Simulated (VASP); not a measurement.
The system is Te2Pd (Merenskyite).

```
Te Pd
1.0
     4.03650    0.00000    0.00000
    -2.01825    3.49571    0.00000
     0.00000    0.00000    5.12620
Te Pd
2 1
Direct
  0.33333 0.66667 0.25000
  0.66667 0.33333 0.75000
  0.00000 0.00000 0.00000
```

| Property | Result |
| --- | --- |
| Program | VASP 6.6.1 |
| Task | relaxation of cell and atoms |
| Functional | rev-vdW-DF2 |
| Potentials or basis | VASP PAW PBE potentials, release 64 (Te, Pd) |
| Cutoff | 600 eV |
| k mesh | 12 × 12 × 7 |
| Occupations | methfessel-paxton, width 0.1 eV |
| Spin | no spin polarisation |

At the start: pressure 5.4 GPa; volume 24.11 Å³/atom.

**Question.** Where does the relaxation end?

**Answer.** Over 11 steps the energy falls by 37.2 meV/atom and the volume is 24.71 Å³/atom (+2.5 %); space group P-3m1 (No. 164, to 0.05 Å).

The path:
```tsv
step	energy change (eV)	largest force (eV/Å)	pressure (GPa)	volume (Å³)
1	0.0000	1.0058	5.43	72.33
2	0.0138	0.2403	-5.52	81.23
3	-0.0859	0.3248	-0.66	76.36
4	-0.0859	0.3363	-0.54	76.28
5	-0.0975	0.2591	-0.40	75.72
6	-0.1104	0.0467	0.12	74.36
7	-0.1104	0.0357	0.15	74.28
8	-0.1110	0.0229	-0.33	74.54
9	-0.1110	0.0126	-0.23	74.49
10	-0.1116	0.0091	-0.08	74.24
11	-0.1117	0.0078	-0.03	74.12
```

Final structure:
```yaml
crystal:
  lattice:
    - [4.07311, 0.00000, 0.00000]
    - [-2.03655, 3.52741, 0.00000]
    - [0.00000, 0.00000, 5.15856]
  atoms:
    - { symbol: Te, position: [0.33333, 0.66667, 0.26693] }
    - { symbol: Te, position: [0.66667, 0.33333, 0.73307] }
    - { symbol: Pd, position: [0.00000, 0.00000, 0.00000] }
```

Caveat: the PAW data sets were made with another functional, which shifts forces and pressure a little.

A run of the rev-vdW-DF2 cell relaxation behind this (3 atoms in its input) took 30 min of wall time on one MPI rank of AMD EPYC 7571. The command was `mpirun -np 1 vasp_std > vasp.out`. The host was shared with other jobs.
